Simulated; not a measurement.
TiOs (Pm-3m): electronic heat capacity and spin susceptibility from the density of states

Computed with an electronic-structure code, DFT PBEsol, scalar-relativistic, plane waves, PAW.

Plane waves to 420 eV, a k mesh through Γ of 14×14×14 on the computed 2-atom cell and Gaussian smearing (0.10 eV); no spin polarisation.

Relaxed cell: Pm-3m, a = 3.062 Å, b = 3.062 Å, c = 3.062 Å, α = 90.00°, β = 90.00°, γ = 90.00°, 2 atoms in the primitive cell. Whether it is the stable form of this composition wasn't checked.

The density of states at the Fermi level is 0.371 states/eV in the cell of 2 atoms (1 formula unit; both spins, tetrahedra on a 21×21×21 mesh).

Q: What Sommerfeld coefficient and Pauli susceptibility does this give?

A: Per formula unit N(E_F) = 0.371 states/eV. γ = (π²/3) k_B² N(E_F) N_A = 2.357 mJ/(mol K²) per state/eV, so γ = 0.9 mJ/(mol K²), a mole of formula units. χ_P = μ_B² N(E_F) N_A = 3.23×10⁻⁵ emu/mol per state/eV gives 1.2×10⁻⁵ emu/mol. This is the bare band result: a measured γ of the same phase is as a rule larger by a factor 1 + λ from phonons and spin fluctuations, the spin part of χ is larger by the Stoner factor, and a measured χ also holds orbital and core terms. N(E_F) at one energy is sensitive to the mesh where the density of states has sharp peaks.

Spin-orbit coupling is left out, which matters for the bands of heavy elements.

Run time: a run of the PBEsol single point behind this (2 atoms in its input) took 23 s (wall time) on one thread of Arm Neoverse V1, with a peak memory of 0.36 GiB. Command: `dft run input.yaml --threads 1 --pin off --max-ram 2560MiB --backend cpu --events-out ev --progress --plain --runs-dir out`. The host was shared, and the program was a development build.
